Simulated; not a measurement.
## LaOF: pressure and energy above given cell against volume ratio

Results calculated with an electronic-structure code, not measured. Plane-wave density functional theory, PAW datasets, Gaussian smearing 0.05 eV: equation of state, the given zero-pressure cell scaled in volume with shape and atoms relaxed.

The cell before it is scaled or strained (space group R-3m, No. 166):
```
CELL_PARAMETERS angstrom
2.01970 1.16610 6.74510
-2.01970 1.16610 6.74510
0.00000 -2.33210 6.74510
ATOMIC_POSITIONS crystal
La 0.24150 0.24150 0.24150
La 0.75850 0.75850 0.75850
O 0.12310 0.12310 0.12310
O 0.87690 0.87690 0.87690
F 0.37100 0.37100 0.37100
F 0.62900 0.62900 0.62900
```

Settings of every row: functional PBE; exact exchange fraction 0; fraction rule fixed; exchange screening 0 Å⁻¹; dispersion D4; spin treatment none; moment partition spheres; spin axis none; wave cutoff 420 eV; k mesh 8x8x8.

Atom hubbard u: 0 on all atoms.

Limits: no spin-orbit coupling, which matters for these elements.

```csv
row,volume ratio,V (Å³/atom),pressure (GPa),energy above given cell (meV per atom)
1,0.96,15.249,5.06,9.58
2,0.98,15.567,2.37,2.27
3,1,15.885,0.01,0
4,1.02,16.202,?,?
5,1.04,16.52,-3.92,8.14
```

Question: what pressure and energy above given cell should row 4 give?

Worked fit of pressure. Take u = (V_r/V)^(2/3) − 1 with V_r = 15.726 Å³ an atom, which is twice the finite (Eulerian) strain; such expansions in the strain, on which the Birch-Murnaghan equation of state is built, carry the rest volume and the bulk modulus. The shown rows have u = 0.02075, 0.0068, -0.00668, -0.0323. Least squares give pressure = 1.154 + 175.97 × u + 585.9 × u² GPa; a straight line predicts inner rows, each left out in turn, worse (root mean square 0.26 against 0.015 GPa). The rows lie off it by 0.00, -0.01, 0.01, 0.00. The pressure vanishes at u = -0.0067, or V = 15.89 Å³ an atom, and there the bulk modulus with shape and atoms relaxed is B = −V dP/dV = (2/3)(1 + u) dP/du = 111 GPa. The withheld row has u = -0.01968, so the fit gives 1.154 + 175.97 × (-0.01968) + 585.9 × (-0.01968)² = -2.08 GPa.

The calculation gave -2.11 GPa. The fit lies 0.03 GPa (1.4 % of the value, 0.33 % of the column's range) above it; its largest miss of a shown row is 0.01 GPa.

Worked fit of energy above given cell. Take u = (V_r/V)^(2/3) − 1 with V_r = 15.726 Å³ an atom, which is twice the finite (Eulerian) strain; such expansions in the strain, on which the Birch-Murnaghan equation of state is built, carry the rest volume and the bulk modulus. The shown rows have u = 0.02075, 0.0068, -0.00668, -0.0323. Least squares give energy above given cell = 0.556 + 172.43 × u + 12612.8 × u² meV per atom; a straight line predicts inner rows, each left out in turn, worse (root mean square 5.5 against 0.085 meV per atom). The rows lie off it by 0.02, -0.04, 0.03, -0.01. Its lowest point lies at u = -0.0068, or V = 15.89 Å³ an atom, and the curvature there gives the bulk modulus with shape and atoms relaxed, B = (4/9)(1 + u)² E″(u)/V = 112 GPa. The withheld row has u = -0.01968, so the fit gives 0.556 + 172.43 × (-0.01968) + 12612.8 × (-0.01968)² = 2.05 meV per atom.

The calculation gave 2.14 meV per atom. The fit lies 0.09 meV per atom (4.2 % of the value, 0.94 % of the column's range) below it; its largest miss of a shown row is 0.04 meV per atom.

Run times: 5 of the runs behind this (inputs of 6 atoms) took 3.1 to 9.3 s of wall time each (median 9 s), on 8 threads of Arm Neoverse V2. Launch command: `dft run input.yaml --threads 8 --pin off --max-ram 12288MiB --backend cpu --events-out ev --progress --plain --runs-dir out`. The hosts were shared, so the times are rough. The program was a development build.
